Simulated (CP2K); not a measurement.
Runs of CP2K 2026.2 on CuF2. The structure is tetragonal, space group I4/mmm (No. 139). Conventional cell: a = 3.733 Å, b = 3.733 Å, c = 11.934 Å, α = 90.00°, β = 90.00°, γ = 90.00°. Cu (site symmetry 4/mmm) is surrounded by 4 F at 1.87 Å. F (site symmetry mmm) is surrounded by 2 Cu at 1.87 Å. The cell comes from a database or a generator and needn't be the stable form of this composition.

| level | potentials or basis | smearing | EPS_DEFAULT | NGRIDS | points a segment of the path (NPOINTS) | bands added on the path | CUTOFF of the grids | gap on the mesh (eV) | pressure (GPa) |
| --- | --- | --- | --- | --- | --- | --- | --- | --- | --- |
| TASK | POTENTIAL_UZH Cu GTH-SCAN-q11, F GTH-SCAN-q7; TZVP-MOLOPT-SCAN-GTH basis | fermi-dirac 0.0259 eV | 1.0E-9 | 4 | 10 | 4 | 1100 Ry | none | 1.6 |
| LDA | GTH_POTENTIALS Cu GTH-PADE-q11, F GTH-PADE-q7; TZVP-MOLOPT-PBE-GTH basis | fermi-dirac 0.01 eV | 1.0E-10 | 5 | 6 | 2 | 750 Ry | none | -2.4 |
| SCAN | POTENTIAL_UZH Cu GTH-SCAN-q11, F GTH-SCAN-q7; TZVP-MOLOPT-SCAN-GTH basis | fermi-dirac 0.05 eV | 1.0E-9 | 5 | 8 | 4 | 1100 Ry | none | -0.6 |
| r2SCAN | POTENTIAL_UZH Cu GTH-SCAN-q11, F GTH-SCAN-q7; TZVP-MOLOPT-SCAN-GTH basis | fermi-dirac 0.05 eV | 1.0E-10 | 4 | 10 | 2 | 1100 Ry | none | (a) |

Alike in all rows: task band structure; no spin polarisation; cell as given; k mesh 10 × 10 × 10.

Problem. Fill in the values left out.

Solution. (a) -0.5.

Caveats: the basis of atomic orbitals isn't converged, which shifts pressures, moduli and gaps; an odd number of electrons without spin polarisation forces a metal; a magnetic or distorted state may lie lower; the run has no spin polarisation; semilocal functionals often make such compounds metallic where correlation or magnetic order opens a gap, which also shifts bond lengths; the potentials were made for another functional, which shifts forces and pressure (some runs).

A k mesh can miss the band edges.

A gap of «none» marks a metal or a gap under the smearing width.

Not every run made on this cell is shown here.

Wall time of the runs with 3 atoms in the input: LDA band structure, 90 s; SCAN band structure, 3.6 min; TASK band structure, 3.9 min; r2SCAN band structure, 4.4 min. They ran on one thread of Arm Neoverse V2. Launch command: `OMP_NUM_THREADS=1 cp2k.psmp -i cuf2_bands.inp -o cuf2_bands.out`. This isn't a like-for-like benchmark. The hosts were shared, so the times are rough.
